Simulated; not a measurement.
**BaGaSnH under changes of volume**

One of the cells (24.764 Å³/atom); the others are scaled copies at fixed shape and fractional positions:

```
Ba Sn Ga H
1.0
     4.59140    0.00000    0.00000
    -2.29570    3.97627    0.00000
     0.00000    0.00000    5.42570
Ba Sn Ga H
1 1 1 1
Direct
  0.33333 0.66667 0.00000
  0.66667 0.33333 0.45940
  0.00000 0.00000 0.58770
  0.00000 0.00000 0.90920
```

```yaml
Program: an electronic-structure code
Functional: PBE
Potentials_or_basis: built-in PAW
Cutoff: "420 eV (not typed: the program's choice for these potentials)"
k_mesh: 7 × 7 × 5
Occupations: fermi-dirac, width 0.05 eV
Spin: no spin polarisation
```

| volume (Å³/atom) | energy over the lowest point (meV/atom) | pressure (GPa) | gap on the mesh (eV) | largest force (eV/Å) |
| --- | --- | --- | --- | --- |
| 23.278 | ? | ? | ? | ? |
| 23.773 | 5.00 | 1.7 | 0.56 | 0.121 |
| 24.268 | 1.12 | 0.8 | 0.47 | 0.075 |
| 24.764 | 0.00 | 0.0 | 0.39 | 0.033 |
| 25.259 | 1.35 | -0.8 | 0.31 | 0.022 |
| 25.754 | 4.88 | -1.5 | 0.24 | 0.057 |
| 26.250 | 10.36 | -2.1 | 0.17 | 0.088 |

What does the run at 23.278 Å³/atom give?

Energy over the lowest point 11.96 meV/atom; pressure 2.8 GPa; gap on the mesh 0.66 eV; largest force 0.171 eV/Å.

Worked out: A Birch-Murnaghan fit of order 3 (a polynomial in V^(-2/3)) to the other rows has its minimum at 24.73 Å³/atom with B0 = V·E''(V) = 40 GPa and B' = 4.9 at fixed shape and positions, which overstates the stiffness. It gives 12.00 meV/atom at 23.278 Å³/atom, against the run's 11.96, and -dE/dV = 2.8 GPa, against 2.8. A straight line through the other rows of the gap, of slope -3.92 eV per unit of ln V (its deformation potential), extrapolates to 0.64 eV, against the run's 0.66.

Energies are extrapolated to zero smearing.

Caveats: odd divisions of the mesh miss points on the zone boundary, where band edges often lie, so the gap on the mesh can be too wide; spin-orbit coupling is left out, which moves the levels of the heavy elements.

A mesh can miss the band edges.

Cost: 7 timed runs behind this (PBE single point; inputs of 4 atoms) took 4.3 to 6 s of wall time each (median 4.6 s), on 2 threads of Arm Neoverse V1. Launch command: `dft run input.yaml --threads 2 --pin off --max-ram 5120MiB --backend cpu --events-out ev --progress --plain --runs-dir out`. The hosts were shared, so the times are rough. The program was a development build.
